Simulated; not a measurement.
A plane-wave DFT run (scalar-relativistic PAW potentials unless the input names others): input and command.

```yaml
crystal:
  lattice:
    - [3.8886404503, 0.0, 0.0]
    - [-1.9443202252, 3.3676614161, 0.0]
    - [0.0, 0.0, 6.5687984531]
  atoms:
    - { symbol: Hf, position: [0.0, 0.0, 0.0] }
    - { symbol: Te, position: [0.3333333333, 0.6666666667, 0.2727777159] }
    - { symbol: Te, position: [0.6666666667, 0.3333333333, 0.7272222841] }
basis:
  ecutwfc: 420
kpoints:
  mp_grid: { grid: [12, 12, 6] }
hamiltonian:
  xc: pbe
  dispersion: d3bj
scf:
  occupations: { method: tetrahedron_uncorrected }
output:
  forces: true
  eigenvalues: true
  stress: true
```

```bash
dft run input.yaml --threads 1 --pin off --max-ram 2560MiB --backend cpu --events-out ev --progress --plain --runs-dir out
```

Abridged log:
```
Pseudopotentials: kind: paw
Pseudopotential: Hf, paw, valence charge 26, recommended cutoff 420 eV (normal)
Pseudopotential: Te, paw, valence charge 16, recommended cutoff 420 eV (normal)
Functional definition: PBE
Crystal: 3 atoms, lattice volume = 86.023 Å³
Basis set: ecut = 420 eV, 1689 PW (Γ), exchange–correlation on 54×54×90 points (8 copies of the dense FFT grid, shifted against one another)
Bands: 35, of which v1, the nominal top of the filled ones, is band 29 counted from 1 (28 counted from 0)
Symmetry: 12 space group operations
Space group: P-3m1 (ITA 164), of the structure as read, at distance tolerance 4.4e-5 Å
k-points: 100 of 864
Initial density: superposition of atomic densities (neutral atoms: chi_scale 0, normalization atom), corrected by the library's trained network
Initial wavefunctions: pseudopotential atomic-orbital guess
Functional: x = pbe(κ = 0.804, μ = 0.21951497), c = pbe(β = 0.06672455)
SCF iter   1: F=—  HF=-29685.034548 eV  |F-HF|=—  |Δ(HF+E_count)|=         —  Δρ=1.23e-3  dr2=3.37e-3  ethr=1.77e-3  ⟨swp⟩=6.2  Hψ=13780  notcnv=0
SCF iter   2: F=—  HF=-29685.034549 eV  |F-HF|=—  |Δ(HF+E_count)|=   1.51e-6  Δρ=8.03e-4  dr2=1.15e-3  ethr=5.80e-6  ⟨swp⟩=2.1  Hψ=6536  notcnv=0  defer=116
SCF iter   3: F=—  HF=-29685.034691 eV  |F-HF|=—  |Δ(HF+E_count)|=   1.42e-4  Δρ=2.77e-4  dr2=3.16e-4  ethr=1.98e-6  ⟨swp⟩=2.1  Hψ=5374  notcnv=0  defer=116
SCF iter   4: F=—  HF=-29685.034614 eV  |F-HF|=—  |Δ(HF+E_count)|=   7.75e-5  Δρ=1.37e-4  dr2=4.36e-5  ethr=5.45e-7  ⟨swp⟩=2.7  Hψ=5617  notcnv=0  defer=116
SCF iter   5: F=—  HF=-29685.034618 eV  |F-HF|=—  |Δ(HF+E_count)|=   3.99e-6  Δρ=1.06e-4  dr2=1.72e-5  ethr=7.52e-8  ⟨swp⟩=2.0  Hψ=5370  notcnv=0  defer=116
SCF iter   6: F=—  HF=-29685.034625 eV  |F-HF|=—  |Δ(HF+E_count)|=   7.41e-6  Δρ=3.05e-5  dr2=1.90e-6  ethr=2.97e-8  ⟨swp⟩=2.3  Hψ=4571  notcnv=0  defer=116
SCF iter   7: F=—  HF=-29685.034626 eV  |F-HF|=—  |Δ(HF+E_count)|=   8.42e-7  Δρ=1.25e-5  dr2=2.42e-7  ethr=3.27e-9  ⟨swp⟩=2.8  Hψ=4772  notcnv=0  defer=116
SCF iter   8: F=-29685.034626 eV  HF=-29685.034626 eV  |F-HF|=7.71e-9  |Δ(HF+E_count)|=   1.60e-7  Δρ=4.66e-6  dr2=2.24e-8  ethr=1.72e-10  ⟨swp⟩=7.1  Hψ=13478  notcnv=0
SCF 1 converged in 8 iterations: F = -29685.034626 eV  dr2 = 2.24e-8
SCF converged after 8 iterations
Free energy (F): -29685.034626 eV
Harris-Foulkes:  -29685.034626 eV  (|F-HF|=7.71e-9)
Internal energy: -29685.034572 eV  (E = F + TS)
E sigma→0 (E₀):  -29685.034626 eV
Entropy (-TS):   -0.000054 eV (-0.018 meV/atom)
Fermi energy:    12.160536 eV
  E_disp       = -1.370289  (pairwise vdW)
--- Forces (eV/Å), atoms counted from 1 ---
  atom   1  Hf     0.00000000     0.00000000     0.00000000
  atom   2  Te     0.00000000     0.00000000    -0.02248902
  atom   3  Te     0.00000000     0.00000000     0.02248902
--- Stress (GPa, compression-positive) ---
        0.281092       0.000000       0.000000
        0.000000       0.281092       0.000000
        0.000000       0.000000      -0.058582
  P = ⅓ Tr σ = 0.1679 GPa (1.679 kbar)
```

Apart from outputs and empty bands, the input differs from a reference run on usual settings in scf.occupations.width: 0.15 → not typed; scf.occupations.method: "gaussian" → "tetrahedron_uncorrected". The reference, at the same geometry, gave pressure 0.00 GPa, largest force 0.000 eV/Å, no gap on the mesh. This run converged in 8 SCF iterations (reference: 6) with an energy at zero smearing 5.51 meV/atom above the reference's, pressure 0.17 GPa, largest force 0.022 eV/Å, no gap on the mesh.

It took 16 s on 1 thread of Arm Neoverse V1 (shared host), peak memory 0.55 GiB.